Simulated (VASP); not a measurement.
Set up this calculation in VASP 6.6.1, as the native input.

* Task: single point
* Functional: PBE
* Potentials or basis: VASP PAW PBE potentials, release 64 (Mg, F)
* Cutoff: 520 eV
* k mesh: 2 × 2 × 3
* Occupations: gaussian, width 0.01 eV
* Spin: no spin polarisation
* Dipole correction: no
* Further INCAR settings: ALGO = Fast; EDIFF = 1e-06; NBANDS = 25

The structure of MgF2 (Sellaite) lies in POSCAR:

```
MgF2
1.0
    4.6250000000      0.0000000000      0.0000000000
    0.0000000000      4.6250000000      0.0000000000
    0.0000000000      0.0000000000      3.0520000000
Mg F
2 4
Direct
    0.0070953514      0.0040477838      0.0043437090
    0.4975610811      0.5022791351      0.4927565531
    0.3022704865      0.2999859459      0.0014544561
    0.1983104865      0.8011526486      0.5080982962
    0.6916646486      0.6981204324     -0.0044898427
    0.8034432432      0.1964376216      0.4978230668
```

These files were run (other wordings do the same):

INCAR

```
PREC = Accurate
ENCUT = 520
EDIFF = 1E-6
ISMEAR = 0
SIGMA = 0.01
LREAL = F
LASPH = T
NELM = 100
ALGO = Fast
ISIF = 2
LWAVE = F
LCHARG = T
GGA = PE
LELF = T
LVHAR = T
NBANDS = 25
```

KPOINTS

```
regular mesh
0
Gamma
  2 2 3
```

Potentials or basis: VASP PAW PBE potentials, release 64 (Mg, F).

The run is started by

```bash
$ cat potpaw_PBE.64/Mg/POTCAR potpaw_PBE.64/F/POTCAR > POTCAR
$ mpirun -np 1 vasp_std > vasp.out
```

Results of the run:

```
Pressure               : 3.9 GPa
Largest force          : 0.545 eV/Å
Band gap on the k mesh : 7.07 eV, direct
```

Caveat: the k mesh is coarse (spacing up to 0.69 Å⁻¹), so the values aren't converged.

Run time: 23 s on 1 thread of Intel(R) Xeon(R) Platinum 8488C (Sapphire Rapids), with other jobs on the host, peak memory 0.16 GiB.
